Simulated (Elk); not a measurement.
# SnSe2: the cost of one run

Method: DFT LDA, with the methods named in each step, in Elk 11.2.3 with local patches.

### 1 The starting structure

It takes space group P-3m1 (No. 164, trigonal). Conventional cell: a = 3.811 Å, b = 3.811 Å, c = 6.136 Å, α = 90.00°, β = 90.00°, γ = 120.00°. Sn (site symmetry -3m) has 6 Se at 2.68 Å as nearest neighbours. Around Se (site symmetry 3m) lie 3 Sn at 2.68 Å.

Coordinates:

```
CELL_PARAMETERS angstrom
3.81100 0.00000 0.00000
-1.90550 3.30042 0.00000
0.00000 0.00000 6.13600
ATOMIC_POSITIONS crystal
Sn 0.00000 0.00000 0.00000
Se 0.33333 0.66667 0.24900
Se 0.66667 0.33333 0.75100
```

Elk's input and logs are in atomic units (hartree, bohr).

Atoms are numbered in the order of the input: Sn1, Se2, Se3.

### 2 Ground state, Elk

Contents of elk.in:

```
tasks
  0

xctype
  3

rgkmax
  7.0

gmaxvr
  12.0

lmaxapw
  8

lmaxo
  6

lmaxi
  3

nrmtscf
  1.5

nempty
  5

epspot
  1e-06

epsengy
  1e-05

maxscl
  120

lradstp
  4

swidth
  0.001

sppath
  './'

avec
  7.20174626095 0.00000000000 0.00000000000
  -3.60087313047 6.23689521355 0.00000000000
  0.00000000000 0.00000000000 11.59535950070

atoms
  2
  'Sn.in'
  1
  0.000000000000 0.000000000000 0.000000000000   0.000 0.000 0.000
  'Se.in'
  2
  0.333333333000 0.666666667000 0.249000000000   0.000 0.000 0.000
  0.666666667000 0.333333333000 0.751000000000   0.000 0.000 0.000

ngridk
  6 6 4
```

Elk's species files are used as shipped, but for the radius rmt:

```
Sn.in: 0.282843E-06    2.5000    49.2770    600    : rminsp, rmt, rmaxsp, nrmt
Se.in: 0.342997E-06    2.3000    37.1314    500    : rminsp, rmt, rmaxsp, nrmt
```

Command:

```console
$ OMP_NUM_THREADS=1 elk
```

**Question.** How long does this run take on 1 thread of Intel Xeon Platinum 8175M at 2.50GHz (Skylake/Cascade Lake), shared host, and how much memory does it need?

About 31 s, with a peak of 0.07 GiB.
